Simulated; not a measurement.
# MoIr: vacancy hop by nudged elastic band

input.yaml:

```yaml
crystal:
  lattice:
    - [8.956522, 0.0, 0.0]
    - [0.0, 5.565218, 0.0]
    - [0.0, 0.0, 4.857431]
  atoms:
    - { symbol: Ir, position: [0.12281701, 0.24929163, 0.66392705] }
    - { symbol: Ir, position: [0.37477565, 0.24484677, 0.33405427] }
    - { symbol: Mo, position: [0.12495964, 0.00474534, 0.17660623] }
    - { symbol: Mo, position: [0.37728108, -0.00271608, 0.83388211] }
    - { symbol: Ir, position: [0.12462362, 0.74705606, 0.66634567] }
    - { symbol: Ir, position: [0.37490471, 0.75034633, 0.33848487] }
    - { symbol: Mo, position: [0.12719735, 0.49404843, 0.17448025] }
    - { symbol: Mo, position: [0.37383344, 0.49951661, 0.83041378] }
    - { symbol: Ir, position: [0.62410678, 0.25626937, 0.67443424] }
    - { symbol: Ir, position: [0.87487632, 0.246847, 0.33110155] }
    - { symbol: Mo, position: [0.87928399, -0.00385981, 0.83760591] }
    - { symbol: Ir, position: [0.62392122, 0.74844895, 0.66966781] }
    - { symbol: Ir, position: [0.88113742, 0.74877878, 0.33386533] }
    - { symbol: Mo, position: [0.62672972, 0.50062067, 0.16820758] }
    - { symbol: Mo, position: [0.87089027, 0.4936062, 0.83185478] }
kpoints:
  mp_grid: { grid: [2, 3, 3] }
magnetization:
  spin_polarized: false
scf:
  occupations: { method: gaussian, width: 0.1 }
hamiltonian:
  pseudopotentials: { kind: paw }
  xc: pbe
basis:
  ecutwfc: 420
neb:
  images: 3
  relax_end_points: true
  climbing: true
  f_tol: 0.05
  max_iterations: 40
  order_check: false
  final_atoms:
    - { symbol: Ir, position: [0.12281701, 0.24929163, 0.66392705] }
    - { symbol: Ir, position: [0.37477565, 0.24484677, 0.33405427] }
    - { symbol: Mo, position: [0.12495964, 0.00474534, 0.17660623] }
    - { symbol: Mo, position: [0.37728108, -0.00271608, 0.83388211] }
    - { symbol: Ir, position: [0.12462362, 0.74705606, 0.66634567] }
    - { symbol: Ir, position: [0.37490471, 0.75034633, 0.33848487] }
    - { symbol: Mo, position: [0.12719735, 0.49404843, 0.17448025] }
    - { symbol: Mo, position: [0.37383344, 0.49951661, 0.83041378] }
    - { symbol: Ir, position: [0.62410678, 0.25626937, 0.67443424] }
    - { symbol: Ir, position: [0.87487632, 0.246847, 0.33110155] }
    - { symbol: Mo, position: [0.87928399, -0.00385981, 0.83760591] }
    - { symbol: Ir, position: [0.62392122, 0.74844895, 0.66966781] }
    - { symbol: Ir, position: [0.88113742, 0.74877878, 0.33386533] }
    - { symbol: Mo, position: [0.62673575, 0.99413296, 0.16238207] }
    - { symbol: Mo, position: [0.87089027, 0.4936062, 0.83185478] }
```

The command:

```bash
dft run input.yaml --threads 4 --pin off --max-ram 8192MiB --backend cpu --events-out ev --progress --plain --runs-dir out
```

Origin of the cell: a database entry, scaled a little.

The cell is 2×2×1 cells of MoIr with one Mo taken out; atom 14 (Mo) hops into the empty site, 2.75 Å away before the end points are relaxed. All atoms were shaken by about 0.02 Å first.

Output (shortened):

```
SCF iter   1: F=—  HF=-130176.498321 eV  Δρ=1.01e-2  dr2=4.41e-1
SCF iter   2: F=—  HF=-130176.487102 eV  Δρ=5.59e-3  dr2=1.50e-1
SCF iter   3: F=—  HF=-130176.482038 eV  Δρ=7.26e-4  dr2=3.34e-3
[… 2 lines left out …]
SCF iter   6: F=—  HF=-130176.481460 eV  Δρ=3.28e-5  dr2=5.80e-6
SCF iter   7: F=—  HF=-130176.481463 eV  Δρ=1.12e-5  dr2=4.55e-7
SCF iter   8: F=-130176.481464 eV  HF=-130176.481464 eV  Δρ=2.70e-6  dr2=2.39e-8
NEB iter   1: max|band force component| = 4.228e0 eV/Å  barrier→ = 3.1792 eV  barrier← = 3.1792 eV  Δτ_max = 0.1971 Å  (53 SCF iters)
NEB iter   2: max|band force component| = 8.402e-1 eV/Å  barrier→ = 2.3231 eV  barrier← = 2.3231 eV  Δτ_max = 0.1858 Å  (22 SCF iters)
NEB iter   3: max|band force component| = 3.605e-1 eV/Å  barrier→ = 2.1731 eV  barrier← = 2.1731 eV  CI = image 2  Δτ_max = 0.0346 Å  (24 SCF iters)
NEB iter   4: max|band force component| = 1.475e-1 eV/Å  barrier→ = 2.1387 eV  barrier← = 2.1387 eV  CI = image 2  Δτ_max = 0.0695 Å  (21 SCF iters)
NEB iter   5: max|band force component| = 1.547e-1 eV/Å  barrier→ = 2.1208 eV  barrier← = 2.1208 eV  CI = image 2  Δτ_max = 0.0346 Å  (19 SCF iters)
NEB iter   6: max|band force component| = 1.407e-1 eV/Å  barrier→ = 2.1114 eV  barrier← = 2.1114 eV  CI = image 2  Δτ_max = 0.0691 Å  (18 SCF iters)
NEB iter   7: max|band force component| = 1.165e-1 eV/Å  barrier→ = 2.0936 eV  barrier← = 2.0936 eV  CI = image 2  Δτ_max = 0.0690 Å  (19 SCF iters)
NEB iter   8: max|band force component| = 8.146e-2 eV/Å  barrier→ = 2.0801 eV  barrier← = 2.0801 eV  CI = image 2  Δτ_max = 0.1238 Å  (18 SCF iters)
NEB iter   9: max|band force component| = 1.103e-1 eV/Å  barrier→ = 2.0736 eV  barrier← = 2.0736 eV  CI = image 2  Δτ_max = 0.0243 Å  (19 SCF iters)
NEB iter  10: max|band force component| = 3.239e-2 eV/Å  barrier→ = 2.0727 eV  barrier← = 2.0727 eV  CI = image 2  Δτ_max = 0.0000 Å  (18 SCF iters)
--- NEB band (5 images, 10 band iterations, 231 SCF iterations, 94 more in tests of the images' electronic states and relaxations of end points) ---
  forward barrier  = 2.072710 eV
  backward barrier = 2.072704 eV
  lagrangian_above_aufbau_ev (what the smearing adds, to first order; not taken off the barriers): saddle image -0.023871 eV, end points -0.033070 and -0.032889 eV
  climbing image's point = of an order that was not read
  energies are F+E_penalty+E_count in eV, relative to image 0
  image     s (Å)  Δ vs image 0  max|band force component| (eV/Å)
      0    0.0000      0.000000                                 —
      1    0.7885      0.852482                          3.239e-2
  *   2    1.5770      2.072710                          2.176e-2
      3    2.3654      0.853065                          3.166e-2
      4    3.1537      0.000006                                 —
```

The converged band:

```csv
image,path over all atoms (Å),ΔF (eV),Mo x,y,z (Å)
0,0.00,0.000,5.60,2.77,0.95
1,0.79,0.852,5.60,3.44,0.67
2,1.58,2.073,5.60,4.16,0.56
3,2.37,0.853,5.60,4.89,0.67
4,3.15,0.000,5.60,5.55,0.95
```

Relaxed start, forces in eV/Å:

```xyz
15
Lattice="8.957 0.000 0.000 0.000 5.565 0.000 0.000 0.000 4.857" Properties=species:S:1:pos:R:3:forces:R:3 pbc="T T T" image=0
Ir    1.123    1.377    3.270    0.000   -0.001    0.001
Ir    3.375    1.350    1.565    0.001   -0.002    0.001
Mo    1.123   -0.008    0.810    0.000   -0.001   -0.002
Mo    3.361   -0.008    4.089    0.000    0.001    0.000
Ir    1.123    4.171    3.270    0.000    0.000    0.001
Ir    3.375    4.199    1.565    0.001    0.002    0.000
Mo    1.123    2.774    0.869   -0.001    0.000   -0.004
Mo    3.391    2.774    4.042    0.000    0.000   -0.001
Ir    5.602    1.340    3.257    0.000    0.001    0.002
Ir    7.828    1.350    1.565   -0.002   -0.002    0.000
Mo    7.842   -0.008    4.089    0.001    0.001    0.000
Ir    5.602    4.209    3.257    0.000   -0.001    0.003
Ir    7.828    4.199    1.565   -0.002    0.001    0.000
Mo    5.602    2.774    0.949    0.000    0.001    0.001
Mo    7.812    2.774    4.042    0.000    0.000   -0.002
```

Highest image (2), forces in eV/Å:

```xyz
15
Lattice="8.957 0.000 0.000 0.000 5.565 0.000 0.000 0.000 4.857" Properties=species:S:1:pos:R:3:forces:R:3 pbc="T T T" image=2
Ir    1.123    1.382    3.266    0.000    0.000   -0.022
Ir    3.467    1.382    1.555    0.010    0.000    0.011
Mo    1.123    0.005    0.875    0.000    0.001   -0.011
Mo    3.337   -0.008    4.069   -0.017   -0.010    0.012
Ir    1.123    4.164    3.318    0.000    0.000   -0.015
Ir    3.262    4.164    1.592    0.002    0.000    0.004
Mo    1.123    2.759    0.875    0.000   -0.002   -0.012
Mo    3.337    2.772    4.069   -0.016    0.010    0.011
Ir    5.602    1.382    3.739    0.000    0.000   -0.010
Ir    7.736    1.382    1.555   -0.010    0.000    0.011
Mo    7.867   -0.008    4.069    0.017   -0.010    0.012
Ir    5.602    4.165    2.990    0.000    0.000    0.003
Ir    7.941    4.164    1.592   -0.002    0.000    0.004
Mo    5.602    4.164    0.559    0.000   -0.001   -0.012
Mo    7.867    2.772    4.069    0.016    0.010    0.011
```

Relaxed end, forces in eV/Å:

```xyz
15
Lattice="8.957 0.000 0.000 0.000 5.565 0.000 0.000 0.000 4.857" Properties=species:S:1:pos:R:3:forces:R:3 pbc="T T T" image=4
Ir    1.123    1.387    3.268    0.000   -0.002    0.001
Ir    3.376    1.414    1.563   -0.006    0.003    0.000
Mo    1.123   -0.011    0.867    0.001    0.000   -0.003
Mo    3.392   -0.011    4.040   -0.005    0.000   -0.003
Ir    1.123    4.158    3.268    0.000    0.001    0.002
Ir    3.376    4.130    1.563   -0.005   -0.002    0.000
Mo    1.123    2.772    0.808    0.000   -0.001    0.000
Mo    3.361    2.772    4.087   -0.003    0.000    0.002
Ir    5.602    1.424    3.256   -0.001    0.001    0.002
Ir    7.827    1.414    1.563    0.006    0.002   -0.001
Mo    7.811   -0.011    4.040    0.006    0.000   -0.002
Ir    5.602    4.120    3.256    0.000    0.000    0.000
Ir    7.827    4.130    1.563    0.006   -0.001   -0.001
Mo    5.602    5.554    0.947   -0.001    0.000    0.000
Mo    7.842    2.772    4.087    0.003    0.000    0.003
```

Barrier of this path: 2.07 eV forwards, 2.07 eV backwards, after 10 band iterations.

Caveats: no moments, though an odd count or open d shells may carry them; no spin-orbit coupling, though heavy elements are present; the k mesh is coarse if the cell is a metal; a small cell with a neutral vacancy and no spin, whose shape can make like sites unlike; the cell is held at a rescaled volume, and strain moves barriers; the hop was drawn among near neighbours and need not be the easiest path; few images and a loose tolerance, and neither the top nor the ends were tested for their order.

Time: 7.6 min on 4 threads of Arm Neoverse V2, with other jobs on the host, peak memory 1.9 GiB, from the program's own first density.
